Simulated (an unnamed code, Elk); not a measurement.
TiOs: Fourier components of the all-electron density

```
Ti Os
1.0
     3.08000    0.00000    0.00000
     0.00000    3.08000    0.00000
     0.00000    0.00000    3.08000
Ti Os
1 1
Direct
  0.50000 0.50000 0.50000
  0.00000 0.00000 0.00000
```

Atoms are numbered in the order listed.

Conventional cell: a = 3.080 Å, b = 3.080 Å, c = 3.080 Å, α = 90.00°, β = 90.00°, γ = 90.00°. Ti (atom 1) has 8 Os at 2.67 Å as nearest neighbours. Around Os (atom 2) lie 8 Ti at 2.67 Å.

The cell is COD entry 1537945, as deposited and not checked against the literature; nothing was relaxed.

Spin–orbit coupling is left out, though it moves levels of the heavy atoms by tenths of an eV or more.

Theory: DFT, PBE, all-electron APW+lo, Dirac cores, scalar-relativistic bands (Elk 11.2.3 with local patches).

Numerical set-up: a Γ-centred 11×11×11 k mesh, Fermi–Dirac smearing of 0.0544 eV, R·Kmax = 8 on the mean sphere radius, lmax = 10, no spin polarisation; the unnamed code's LAPW agrees with Elk's plain run of this crystal in finding no gap (where the two part, Elk's levels and gaps are left out).

|F| is in electrons for the cell listed above (2 atoms), for atoms at rest (no thermal factor, no anomalous dispersion); h k l refer to that cell's reciprocal vectors, one member of each set of equal d and |F|.

| h k l | count | d (Å) | sin θ/λ (1/Å) | F modulus (e) |
| --- | --- | --- | --- | --- |
| 1 0 0 | 6 | 3.0800 | 0.162 | 49.95 |
| 0 1 -1 | 12 | 2.1779 | 0.230 | ? |
| 1 1 -1 | 8 | 1.7782 | 0.281 | 44.56 |
| 2 0 0 | 6 | 1.5400 | 0.325 | ? |
| 1 0 2 | 24 | 1.3774 | 0.363 | 41.16 |
| 1 1 2 | 24 | 1.2574 | 0.398 | 61.71 |
| 0 2 -2 | 12 | 1.0889 | 0.459 | 57.07 |
| 1 2 -2 | 24 | 1.0267 | 0.487 | 36.40 |
| 0 3 0 | 6 | 1.0267 | 0.487 | 36.25 |
| 3 0 -1 | 24 | 0.9740 | 0.513 | 53.26 |
| 3 1 1 | 24 | 0.9287 | 0.538 | 34.44 |
| 2 -2 2 | 8 | 0.8891 | 0.562 | ? |

(1) Fill in the row 2 -2 2.

(2) Fill in the row 0 1 -1.

(3) Fill in the row 2 0 0.

(4) What is F(000)?

Results:

(1) |F| = 50.52 e.

(2) |F| = 76.82 e.

(3) |F| = 67.64 e.

(4) The number of electrons in the cell, 98.

Wall times with 2 atoms in the input: unnamed code, 47 s on one thread of Intel Xeon Platinum 8488C (Sapphire Rapids). Time covers all that its run computed. The hosts were shared, and the unnamed code was a development build.
